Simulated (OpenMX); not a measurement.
The system is InRh.

```
CELL_PARAMETERS angstrom
3.19600 0.00000 0.00000
0.00000 3.19600 0.00000
0.00000 0.00000 3.19600
ATOMIC_POSITIONS crystal
In 0.50000 0.50000 0.50000
Rh 0.00000 0.00000 0.00000
```

Base run:

| Quantity | Value |
| --- | --- |
| Program | OpenMX 3.8.5 |
| Functional | PBE |
| Dispersion | D3 |
| Potentials or basis | OpenMX 2013 PBE set, In7.0-s3p2d2, Rh7.0-s3p2d2, grid cutoff 500 Ry |
| k mesh | 7 × 7 × 7 |
| Occupations | fermi-dirac, width 0.05 eV |
| Spin | no spin polarisation |

Its results: band gap on the k mesh none (metal or under the smearing width); pressure 6.0 GPa.

Q: The run is repeated on the same cell with these changes: dispersion from D3 to D4. What comes out?

A: Band gap on the k mesh none (metal or under the smearing width); pressure 5.1 GPa.

Caveats: the basis of atomic orbitals isn't converged, which shifts pressures, moduli and gaps; pairwise dispersion overbinds metals, which lowers pressure and volume.

Wall times with 2 atoms in the input: PBE+D4 single point, 3 min; PBE+D3 single point, 3.2 min. They ran on one thread of Intel Xeon 6975P-C (Granite Rapids). Each time covers all that its run computed. The hosts were shared, so the times are rough.
